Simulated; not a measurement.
Calculated gradients around a point defect for HgTe with phosphorus replacing Te

Defect: phosphorus replacing Te, cell charge -1, 24 atoms; a supercell of HgTe (space group P3_121) built from a computed structure from the Materials Project (it need not be an observed phase), with the ions relaxed around the defect (PBE).

```cif
data_Hg12Te11P
_symmetry_space_group_name_H-M 'C2'
_symmetry_Int_Tables_number 5
_cell_length_a 16.1269
_cell_length_b 9.3109
_cell_length_c 10.4232
_cell_angle_alpha 90.000
_cell_angle_beta 90.000
_cell_angle_gamma 90.000
loop_
_atom_site_label
_atom_site_type_symbol
_atom_site_symmetry_multiplicity
_atom_site_Wyckoff_symbol
_atom_site_fract_x
_atom_site_fract_y
_atom_site_fract_z
Hg1 Hg 2 a 0.0000 0.1594 0.0000
Hg2 Hg 4 c 0.7462 0.4058 0.9923
Hg4 Hg 2 a 0.0000 0.6617 0.0000
Hg5 Hg 4 c 0.8614 0.1820 0.6258
Hg6 Hg 4 c 0.5883 0.4124 0.6662
Hg7 Hg 4 c 0.0653 0.4232 0.6578
Hg8 Hg 4 c 0.8290 0.6640 0.6725
P P 2 b 0.0000 0.2601 0.5000
Te14 Te 4 c 0.7471 0.4950 0.4980
Te16 Te 2 b 0.0000 0.7417 0.5000
Te17 Te 4 c 0.8704 0.1302 0.1681
Te18 Te 4 c 0.6193 0.3791 0.1666
Te19 Te 4 c 0.1196 0.3762 0.1685
Te20 Te 4 c 0.8717 0.6206 0.1713
```

One atom of each set is listed; the run and its k-mesh use a cell of 24 atoms with edges of 9.31, 9.31, 10.42 Å.

All values are calculated (DFT, PBE, plane waves and PAW, scalar-relativistic, 420 eV cutoff, Γ-centred 3×3×2 k-points, Fermi–Dirac smearing 0.01 eV, cell charge -1), not measured.

C_Q = eQV_zz/h, which is 24.18 MHz for Q = 1 b and V_zz = 10²¹ V/m²; η = (V_xx − V_yy)/V_zz.

Moments used: Q(201Hg) = 387.0 mb. A dash for C_Q marks nuclei without such a moment.

The last gradient column comes from a run on the pure host: its own cell of 6 atoms at the same lattice, PBE, 8×8×4 k-points, ions relaxed with PBE. Small differences can come from the two k-meshes.

(1) List the sites by distance from the defect with their parameters.

Results:

(1) The run is not spin-polarised.

```tsv
site	atoms alike	distance (Å)	to the next image (Å)	V_zz (10²¹ V/m²)	η	C_Q (MHz)	V_zz (η) in the pure host
P	1	0.00	9.31	2.62	0.13	–	Te -33.6 (0.68)
Hg7	2	2.47	7.85	-50.3	0.09	-471	-38.3 (0.11)
Hg5	2	2.69	7.15	38.1	0.46	357	-38.3 (0.11)
Hg6	2	3.94	6.47	-35.7	0.20	-334	-38.3 (0.11)
Te19	2	4.10	7.31	32.2	0.81	–	-33.6 (0.68)
Te17	2	4.22	7.37	-36.8	0.65	–	-33.6 (0.68)
Te18	2	5.33	7.00	-40.3	0.53	–	-33.6 (0.68)
Hg2	2	6.70	6.83	-38.7	0.20	-362	-38.3 (0.11)
```

The nearest sites are listed, then the nearest (where missing) and the farthest of each element: 8 of 14 sites, with |V_zz| up to 39.5 on the others.

Against the pure host, among the host's own atoms, the gradient tensor moves most on Hg5 at 2.69 Å, by 30.2 along its most changed direction (V_zz from -38.3 to 38.1, now along another axis); on Hg2, the farthest listed (6.70 Å), it moves by 3.77. On Hg5 and Te19 the largest value lies along another axis than in the host, so the two V_zz can't be compared directly.

The impurity has 4 Hg at 2.47–2.69 Å.

The defect repeats with the cell of 24 atoms, so it feels its images. Hg2 lies about as near to a second image as to the first, so V_zz and η there (zeros too) aren't those beside a lone defect. The relaxation keeps the site symmetry 2 of the start, so the impurity can move only along its axis; a start off the site could end lower. A uniform background compensates the cell's charge. Spin–orbit coupling is left out, which by the program's warning shifts gradients at and beside heavy atoms such as Hg by some per cent, and by up to a factor of two.

Cost: of two timed runs behind this (inputs of 6 to 24 atoms), the shorter took 2.1 min of wall time and the longer 7.4 min, on 1 to 4 threads of Arm Neoverse V1 or Arm Neoverse V2. Launch command of the longer: `dft run input.yaml --threads 4 --pin off --max-ram 8192MiB --backend cpu --events-out ev --progress --plain --runs-dir out`. The machines were shared, and the program was a development build.
